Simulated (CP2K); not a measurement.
Mg2Ge:

```
CELL_PARAMETERS angstrom
4.50993 0.00000 0.00000
2.25496 3.90571 0.00000
2.25496 1.30190 3.68234
ATOMIC_POSITIONS crystal
Ge 0.00000 0.00000 0.00000
Mg 0.75000 0.75000 0.75000
Mg 0.25000 0.25000 0.25000
```

Base run:

```yaml
Program: CP2K 2026.2
Functional: PBE
Potentials_or_basis: POTENTIAL_UZH Ge GTH-PBE-q4, Mg GTH-PBE-q10; TZVP-MOLOPT-PBE-GTH basis
Density_cutoff: 19048 eV
k_mesh: 7 × 7 × 7
Occupations: fermi-dirac, width 0.05 eV
Spin: no spin polarisation
```

Its results: band gap on the k mesh 0.57 eV, indirect (least direct gap 0.91 eV); pressure 2.5 GPa.

Problem. The run is repeated on the same cell with these changes: potentials or basis from POTENTIAL_UZH Ge GTH-PBE-q4, Mg GTH-PBE-q10; TZVP-MOLOPT-PBE-GTH basis to POTENTIAL_UZH Ge GTH-PBE-q4, Mg GTH-PBE-q10; ccGRB-D basis; basis sets from Ge TZVP-MOLOPT-PBE-GTH-q4, Mg TZVP-MOLOPT-PBE-GTH-q10 to Ge ccGRB-D-q4, Mg ccGRB-D-q10. What comes out?

Solution. Band gap on the k mesh 0.38 eV, indirect (least direct gap 1.93 eV); pressure 2.3 GPa.

Caveats: the mesh misses the band edges, which the band path finds closer together; the basis of atomic orbitals isn't converged, which shifts pressures, moduli and gaps.

Run times: of two timed runs behind this (PBE band structure; inputs of 3 atoms), the shorter needed 30 s of wall time and the longer 31 s, on one thread of Arm Neoverse V1. Launch command: `OMP_NUM_THREADS=1 cp2k.psmp -i mg2ge_bands.inp -o mg2ge_bands.out`. The hosts were shared with other jobs, which can slow a run.
